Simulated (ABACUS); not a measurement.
## MnSe under changes of volume

One of the cells (20.443 Å³/atom); the others are scaled copies at fixed shape and fractional positions:

```
Se Mn
1.0
     0.00000    2.73429    2.73429
     2.73429    0.00000    2.73429
     2.73429    2.73429    0.00000
Se Mn
1 1
Direct
  0.50000 0.50000 0.50000
  0.00000 0.00000 0.00000
```

The cell is a database's computed one.

```yaml
Program: ABACUS 3.10.1
Functional: PBEsol
Potentials_or_basis: PseudoDojo NC SR 0.4.1 PBEsol standard
Cutoff: 1320 eV
Density_cutoff: 5279 eV
Basis: plane waves
k_mesh: 8 × 8 × 8
Occupations: fermi-dirac, width 0.05 eV
Spin: collinear spin, ferromagnetic start
Starting_moments: "[0.0, 4.0] μB"
```

```tsv
volume (Å³/atom)	energy over the lowest point (meV/atom)	pressure (GPa)	moment (μB per cell)
19.216	0.00	-2.4	4.66
19.625	7.75	-3.8	4.67
20.034	19.09	-5.0	4.69
20.443	?	?	?
20.851	49.26	-6.6	4.76
21.260	66.91	-7.2	4.81
21.669	85.89	-7.7	4.85
```

**Question.** What does the run at 20.443 Å³/atom give?

**Answer.** Energy over the lowest point 33.19 meV/atom; pressure -5.9 GPa; moment 4.72 μB per cell.

Worked out: A Birch-Murnaghan fit of order 3 (a polynomial in V^(-2/3)) to the other rows has its minimum at 18.74 Å³/atom, just outside them, with B0 = V·E''(V) = 99 GPa (rough, since the energies scatter). It gives 33.10 meV/atom at 20.443 Å³/atom, against the run's 33.19, and -dE/dV = -6.0 GPa, against -5.9. A parabola through the other rows of the moment, of slope 0.0804 μB per Å³/atom there, gives 4.72 μB, against the run's 4.72.

Energies are extrapolated to zero smearing.

Caveats: a cell with one magnetic atom can't hold antiferromagnetic order, which such compounds often take.

Timing: 7 timed runs behind this (PBEsol equation of state; inputs of 2 atoms) took 14 to 16 s of wall time each (median 14 s), on 4 MPI ranks of AMD EPYC 9R45 (Zen 5). Launch command: `OMP_NUM_THREADS=1 mpirun -np 4 abacus > log`. The hosts were shared with other jobs.
